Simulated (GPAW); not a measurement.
Crystal: SiC (Moissanite).

```
Si C
1.0
     3.07600    0.00000    0.00000
    -1.53800    2.66389    0.00000
     0.00000    0.00000    5.04800
Si C
2 2
Direct
  0.66667 0.33333 0.50000
  0.33333 0.66667 0.00000
  0.66667 0.33333 0.88500
  0.33333 0.66667 0.38500
```

* Program: GPAW 26.7.0
* Task: relaxation of cell and atoms
* Functional: r2SCAN
* Dispersion: D3(BJ)
* Potentials or basis: GPAW PAW data sets (gpaw-data 1.2.1)
* Cutoff: 800 eV
* Basis: pw
* k mesh: 7 × 7 × 4
* Occupations: fermi-dirac, width 0.05 eV
* Spin: no spin polarisation

At the start: pressure -0.8 GPa; volume 10.34 Å³/atom.

Problem. Where does the relaxation end?

Solution. Over 6 steps the energy falls by 9.3 meV/atom and the volume is 10.29 Å³/atom (-0.5 %); space group P6_3mc (No. 186, to 0.05 Å).

The path:
| step | energy change (eV) | largest force (eV/Å) | pressure (GPa) | volume (Å³) |
| --- | --- | --- | --- | --- |
| 1 | 0.0000 | 0.7709 | -0.85 | 41.36 |
| 2 | -0.0269 | 0.4162 | -0.91 | 41.34 |
| 3 | -0.0368 | 0.0508 | -0.69 | 41.28 |
| 4 | -0.0370 | 0.0016 | -0.60 | 41.27 |
| 5 | -0.0371 | 0.0144 | -0.45 | 41.24 |
| 6 | -0.0372 | 0.0167 | -0.05 | 41.17 |

Final structure:
```xyz
4
Lattice="3.0716 0.0000 0.0000 -1.5358 2.6601 0.0000 0.0000 0.0000 5.0387" Properties=species:S:1:pos:R:3 pbc="T T T"
Si    1.5358    0.8867    2.5419
Si    0.0000    1.7734    0.0226
C     1.5358    0.8867    4.4368
C     0.0000    1.7734    1.9175
```

Caveat: the real-space grid changes only in steps as the cell moves; the PAW data sets were made with another functional, which shifts forces and pressure a little.

The r2SCAN+D3(BJ) cell relaxation behind this (4 atoms in its input) took 6.5 min of wall time on one thread of Arm Neoverse V2. The host was shared with other jobs, which can slow a run.
